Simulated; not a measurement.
Relaxed bulk NbRu:

Space group Pm-3m (No. 221). a = 3.173 Å, b = 3.173 Å, c = 3.173 Å, α = 90.00°, β = 90.00°, γ = 90.00°
| atom | site | symmetry | x | y | z |
| --- | --- | --- | --- | --- | --- |
| Nb | 1a | m-3m | 0.0000 | 0.0000 | 0.0000 |
| Ru | 1b | m-3m | 0.5000 | 0.5000 | 0.5000 |

Miller indices refer to the conventional cell of Pm-3m (No. 221), a = 3.173 Å, b = 3.173 Å, c = 3.173 Å, α = 90.00°, β = 90.00°, γ = 90.00°.

The (100) slab of 9 planes, 12.7 Å thick with 15 Å of vacuum as cut; outer planes Ru (top) and Ru (bottom).

Theory: DFT PBE, scalar-relativistic, plane waves, PAW. Settings: cutoff 420 eV, Γ-centred mesh 11×11×1 on the computed 9-atom cell, Gaussian smearing of 0.10 eV; no spin polarisation. A dipole correction removes the field between periodic images along c.

The slab isn't stoichiometric (Nb4Ru5), so its surface energy depends on the chemical potentials; it is given with the excess atoms taken from the element's standard state, a limit at which the compound may itself be unstable, so the figure can be too low.

With the atoms at the bulk's places:

| Quantity | Value |
| --- | --- |
| Surface energy with the excess atoms taken from the elements | 2.52 J/m² |
| Work function | 4.20 eV |

Problem. What changes when all atoms relax within this surface cell and its symmetry?

Solution. The energy falls by 0.799 J/m² a face, and the largest move is 0.31 Å.

```
Surface energy with the excess atoms taken from the elements : 1.72 J/m²
Work function                                                : 4.13 eV
```

| plane (bottom to top) | atoms | spacing to next, bulk (Å) | relaxed (Å) | change (%) |
| --- | --- | --- | --- | --- |
| 1 | Ru | 1.587 | 1.216 | -23.4 |
| 2 | Nb | 1.587 | 1.686 | +6.2 |
| 3 | Ru | 1.587 | 1.554 | -2.1 |
| 4 | Nb | 1.587 | 1.585 | -0.1 |
| 5 | Ru | 1.587 | 1.585 | -0.1 |
| 6 | Nb | 1.587 | 1.554 | -2.1 |
| 7 | Ru | 1.587 | 1.686 | +6.2 |
| 8 | Nb | 1.587 | 1.216 | -23.4 |
| 9 | Ru |  |  |  |

Cost: 6 of the runs behind this needed 1.5 s to 5.8 min of wall time each (median 13 s), on 1 to 4 threads of Arm Neoverse V1 (where recorded). For example: PBE cell relaxation (2 atoms), 22 s on one thread; PBE single point (2 runs, 2 to 9 atoms), 1.5 to 63 s each on one thread; PBE relaxation (9 atoms), 5.8 min on one thread. Launch command of the longest: `dft run input.yaml --threads 1 --pin off --max-ram 3072MiB --backend cpu --events-out ev --progress --plain --runs-dir out`. The times give a sense of scale, and aren't a controlled comparison. Some hosts were shared with other jobs. The program was a development build.
